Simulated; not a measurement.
Quadrupolar parameters in GaAsO4

The cell is a Materials Project structure (computed, not necessarily an observed phase) whose atoms were relaxed with PBE, the cell held.

Space group P3_121 (No. 152); a = 4.9859, c = 11.4627 Å, γ = 120.00°.

```
site  Wyckoff  site symmetry       x       y       z
  Ga       3a            .2.  0.4481  0.0000  0.3333
  As       3b            .2.  0.4460  0.0000  0.8333
  O7       6c              1  0.3005  0.3914  0.1304
 O13       6c              1  0.3923  0.3224  0.3811
```

One atom of each set is listed.

The numbers come from a DFT calculation (PBE, plane waves and PAW, scalar-relativistic, 420 eV cutoff, Γ-centred 5×5×2 k-points, Fermi–Dirac smearing 0.02 eV).

C_Q = eQV_zz/h, which is 24.18 MHz for Q = 1 b and V_zz = 10²¹ V/m²; η = (V_xx − V_yy)/V_zz.

⁶⁹Ga: I = 3/2, Q = 171.0 mb; ⁷⁵As: I = 3/2, Q = 311.0 mb; ¹⁷O: I = 5/2, Q = -25.58 mb. Quadrupole moments are those of Pyykkö's year-2017 table.

Problem. What field gradients does the calculation give at each kind of site?

Solution. 

| site | atoms | first shell | V_xx, V_yy, V_zz (10²¹ V/m²) | η | C_Q (MHz) |
| --- | --- | --- | --- | --- | --- |
| Ga | 3 | 4 O at 1.85–1.86 Å | 0.55, 1.61, -2.16 | 0.49 | -8.93 |
| As | 3 | 4 O at 1.70–1.71 Å | 0.35, 0.50, -0.85 | 0.17 | -6.38 |
| O7 | 6 | 1 As at 1.70 Å, 1 Ga at 1.86 Å, angle 126° | -3.44, -10.47, 13.91 | 0.51 | -8.60 |
| O13 | 6 | 1 As at 1.71 Å, 1 Ga at 1.85 Å, angle 127° | -2.96, -10.90, 13.87 | 0.57 | -8.58 |

At O7 and O13 V_zz points along the shorter of its two bonds, to As (within 12°) in each case.

Timing: a run of the calculation behind this (18 atoms in its input) took 68 s (wall time) on one thread of Intel Xeon Platinum 8375C (Ice Lake). Command: `dft run input.yaml --threads 1 --pin off --max-ram 2560MiB --backend cpu --events-out ev --progress --plain --runs-dir out`. The host was shared, so the time is rough. The program was a development build.
